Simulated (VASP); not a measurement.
The system is HfS2.

```
Hf S
1.0
     3.63966    0.00000    0.00000
    -1.81983    3.15204    0.00000
     0.00000    0.00000    6.05556
Hf S
1 2
Direct
  0.00000 0.00000 0.00000
  0.33333 0.66667 0.23605
  0.66667 0.33333 0.76395
```

The cell is a database's computed one.

Program: VASP 6.6.1. Alike in all runs: cell as given; cutoff (eV) 520. Hardware: 1 thread of Intel(R) Xeon(R) Platinum 8488C (Sapphire Rapids), on a shared host.

Task: Order these runs on this cell by their wall time, lowest first.
A. task band structure; level PBE; potentials or basis VASP PAW PBE potentials, release 64 (Hf_pv, S); spin off; k mesh 8 × 8 × 5; smearing fermi-dirac 0.05 eV; further INCAR settings ALGO = Normal; EDIFF = 1e-06
B. task band structure; level LDA; potentials or basis VASP PAW LDA potentials, release 64 (Hf_pv, S); spin SOC, no magnetisation; k mesh 6 × 6 × 4; smearing fermi-dirac 0.05 eV; further INCAR settings ALGO = Fast; EDIFF = 1e-07
C. task single point; level PBE; potentials or basis VASP PAW PBE potentials, release 64 (Hf_pv, S); spin off; k mesh 8 × 8 × 5; smearing gaussian 0.011 eV; further INCAR settings ALGO = Fast; EDIFF = 1e-07; NBANDS = 18

Result: C (44 s), A (130 s), B (770 s).
